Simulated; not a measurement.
## CsI: a sweep of one setting

```
CELL_PARAMETERS angstrom
4.66521 0.00000 0.00000
0.00000 4.66521 0.00000
0.00000 0.00000 4.66521
ATOMIC_POSITIONS crystal
Cs 0.00000 0.00000 0.00000
I 0.50000 0.50000 0.50000
```

Atoms are numbered in the order listed.

Conventional cell: a = 4.665 Å, b = 4.665 Å, c = 4.665 Å, α = 90.00°, β = 90.00°, γ = 90.00°. Around Cs (atom 1) lie 8 I at 4.04 Å. I (atom 2) has 8 Cs at 4.04 Å as nearest neighbours.

The cell is the one relaxed in the Materials Project (mp-1056920), not relaxed further here; entries there can be hypothetical.

No spin–orbit coupling, which matters for the heavy atoms here.

Method: DFT, r2SCAN, all-electron LAPW, scalar-relativistic.

Numerical set-up: a Γ-centred 7×7×7 k mesh, Fermi–Dirac smearing of 0.02 eV, basis error target 1 meV/atom, no spin polarisation. One setting is then changed at a time.

| k mesh | free energy less the base's (meV/atom) | P (GPa) | gap on the mesh (eV) | cutoff chosen (eV) |
| --- | --- | --- | --- | --- |
| 7×7×7 (base) | 0.0 | -0.39 | 4.408 | 86 |
| 2×2×2 | 85.7 | 0.29 | 4.325 | 86 |
| 4×4×4 | 0.8 | -0.38 | 4.386 | 86 |
| 5×5×5 | 0.1 | -0.39 | 4.425 | 86 |
| 10×10×10 | 0.0 | -0.39 | 4.387 | 86 |

Timing: 5 timed runs behind this (inputs of 2 atoms) took 2.4 to 13 s of wall time each (median 2.9 s), on one thread of Intel Xeon 6975P-C (Granite Rapids), where recorded. Some hosts were shared, and the program was a development build.
